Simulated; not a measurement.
## Computed properties of Cu3N

```
Cu N
1.0
     3.81471    0.00000    0.00000
     0.00000    3.81471    0.00000
     0.00000    0.00000    3.81471
Cu N
3 1
Cartesian
  0.0000 0.0000 1.9074
  0.0000 1.9074 0.0000
  1.9074 0.0000 0.0000
  0.0000 0.0000 0.0000
```

Atom numbers follow the list: Cu1, Cu2, Cu3, N4.

Structure from Materials Project entry mp-1933 (possibly hypothetical), not relaxed further.

Methods: DFT, r2SCAN, all-electron LAPW, scalar-relativistic; DFT, r2SCAN, PAW with the program's default frozen-core files, scalar-relativistic; DFT, r2SCAN, all-electron PAW with datasets made for the crystal, scalar-relativistic.

For LAPW: a Γ-centred 11×11×11 k mesh, Fermi–Dirac smearing of 0.08 eV, basis error target 1 meV/atom, no spin polarisation. PAW takes a cutoff of 500 eV at this cell (files made with PBE, cores remade for this functional). The crystal-made all-electron datasets (AE datasets) take a cutoff of 460 eV at this cell. The runs share mesh, smearing and spin set-up. Values come from LAPW unless marked.

* Löwdin charges (with 0.30 e of the cell spilling out of the atomic basis, so their sizes and signs hang on that basis): Cu1 0.53, N4 -1.28 e
* Field gradients Vzz (crystal-made datasets): Cu1 -6.48 (η = 0.00), N4 0 (under 0.004) in 10²¹ V/m²
* Smallest direct gap on the path: 0.87 eV
* Volume per atom: 13.88 Å³

Problem. Pressure at this cell: what does the calculation give?

Solution. -26.6 kbar.

Problem. Bader charges (from the PAW run): what does the calculation give?

Solution. Cu1 +0.46, N4 -1.39 e.

Problem. Give the computed value. Band gap.

Solution. 0.30 eV, indirect from R (0.5, 0.5, 0.5) to M (0.5, 0.5, 0) (so small a gap may close at points that the mesh and path miss).

Run times: 3 timed runs behind this (inputs of 4 atoms) took 54 to 87 s of wall time each, on one thread (processor not recorded). The program was a development build.
